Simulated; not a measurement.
Molecular dynamics on a 1×1×1 supercell (6 atoms) of SiO2 (I-42d), relaxed with r2SCAN. Forces come from PBEsol: a Nosé-Hoover thermostat at fixed volume, 600 K, steps of 3 fs. Classical nuclei, no spin polarisation; a few dozen steps show the first response, not equilibrium.

```yaml
crystal:
  lattice:
    - [-2.4719631827, 2.4719631827, 3.6578426547]
    - [2.4719631827, -2.4719631827, 3.6578426547]
    - [2.4719631827, 2.4719631827, -3.6578426547]
  atoms:
    - { symbol: Si, position: [0.0, 0.0, 0.0] }
    - { symbol: Si, position: [0.75, 0.25, 0.5] }
    - { symbol: O, position: [0.9733623328, 0.625, 0.8483623328] }
    - { symbol: O, position: [0.375, 0.2233623328, 0.3483623328] }
    - { symbol: O, position: [0.7766376672, 0.125, 0.1516376672] }
    - { symbol: O, position: [0.875, 0.0266376672, 0.6516376672] }
kpoints:
  mp_grid: { grid: [4, 4, 4] }
hamiltonian:
  xc: pbesol
scf:
  occupations: { method: fermi_dirac, width: 0.052 }
md:
  ensemble: nvt_nose_hoover
  temperature: 600
  timestep: 3.0
  n_steps: 20
  initial_velocities: maxwell_boltzmann
  seed: 7446
```

Run as `dft run input.yaml --threads 4 --pin off --max-ram 5529MiB --backend cpu --events-out ev --progress --plain --runs-dir out`. It took 31 s on 4 threads of Arm Neoverse V1 (shared host), load about 0.6 per core; peak host memory 0.4 GiB.

```csv
step,t (fs),T (K),free energy F from step 0 (meV/atom),kinetic energy (meV/atom),largest force (eV/Å)
0,0,600,0.0,64.6,0.14
1,3,467,15.6,50.3,2.34
2,6,256,40.6,27.6,3.81
3,9,244,41.8,26.3,3.69
4,12,409,21.7,44.1,2.05
5,15,471,14.4,50.7,1.01
6,18,323,32.3,34.8,2.63
7,21,177,49.8,19.1,3.73
8,24,235,42.8,25.3,3.45
9,27,402,23.2,43.3,1.90
10,30,448,18.3,48.3,1.27
11,33,328,33.0,35.4,2.35
12,36,210,47.1,22.7,3.45
13,39,248,42.9,26.7,3.38
14,42,387,26.8,41.7,2.14
15,45,446,20.5,48.0,1.10
16,48,340,33.2,36.7,1.79
17,51,167,53.5,18.0,2.81
18,54,87,62.7,9.4,3.18
19,57,149,55.4,16.1,2.58
20,60,256,43.5,27.5,1.35
```

The temperature starts at 600 K, is lowest at step 18 (87 K, 54 fs) and ends at 256 K. The thermostat hasn't had time to restore it. The atoms start on their lattice sites with kinetic energy alone, so much of it first passes into potential energy. By the last step the atoms have moved 0.21 Å in the root mean square, the drift of the whole cell taken out, 0.32 Å at most.

Positions (Å) and forces (eV/Å) at step 20:
```
Si  -0.037   0.010   0.018     1.101  -0.147  -0.629
Si  -0.001   2.504   1.802     0.544   0.582   0.752
O    1.334   3.096   2.651    -1.047  -0.407  -0.752
O    0.408   1.101   1.140     0.042  -0.565  -0.774
O   -1.107   2.074   2.894    -1.101   0.673   0.257
O   -0.568   3.544   0.646     0.461  -0.136   1.146
```
